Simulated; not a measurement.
Cs3Sb: frozen-core PAW against all-electron methods

```xyz
4
Lattice="0.0000 4.6228 4.6228 4.6228 0.0000 4.6228 4.6228 4.6228 0.0000" Properties=species:S:1:pos:R:3 pbc="T T T"
Cs    6.9342    6.9342    6.9342
Cs    2.3114    2.3114    2.3114
Cs    4.6228    4.6228    4.6228
Sb    0.0000    0.0000    0.0000
```

Atom numbers follow the list: Cs1, Cs2, Cs3, Sb4.

Structure from Materials Project entry mp-10378 (possibly hypothetical), not relaxed further.

Spin–orbit coupling is left out, though it moves levels of the heavy atoms by tenths of an eV or more.

Levels of theory: DFT, LDA, PAW with the program's default frozen-core files, scalar-relativistic; DFT, LDA, all-electron PAW with datasets made for the crystal, scalar-relativistic; DFT, LDA, all-electron LAPW, scalar-relativistic.

For PAW: a Γ-centred 5×5×5 k mesh, Fermi–Dirac smearing of 0.03 eV, cutoff 420 eV, no spin polarisation; the PAW files were made with PBE, and the program remakes their frozen cores for this functional. The crystal-made all-electron datasets (AE datasets) take a cutoff of 220 eV at this cell. LAPW targets a basis error of 1 meV/atom. The runs share mesh, smearing and spin set-up. Plane-wave (PAW) pressures include the program's estimate of the Pulay term.

Stress and pressure are positive in compression.

Levels count from the top of the valence band.

| quantity | PAW | AE datasets | LAPW |
| --- | --- | --- | --- |
| pressure (GPa) | -1.51 | -1.50 | -1.50 |
| band gap (eV) | 0.477 | 0.477 | 0.477 |
| highest filled level at X (eV) | 0.000 | 0.000 | 0.000 |
| lowest empty level at X (eV) | 1.046 | 1.046 | 1.046 |
| highest filled level at L (eV) | -0.454 | -0.455 | -0.455 |
| lowest empty level at L (eV) | 2.189 | 2.189 | 2.189 |
| highest filled level at U (eV) | -0.200 | -0.200 | -0.200 |
| lowest empty level at U (eV) | 1.473 | 1.472 | 1.472 |

PAW's pressure differs from the LAPW value by about 0.01 GPa or less.

Time and hardware: 3 timed runs behind this (inputs of 4 atoms) needed 29 to 34 s of wall time each, on one thread (processor not recorded). The program was a development build.
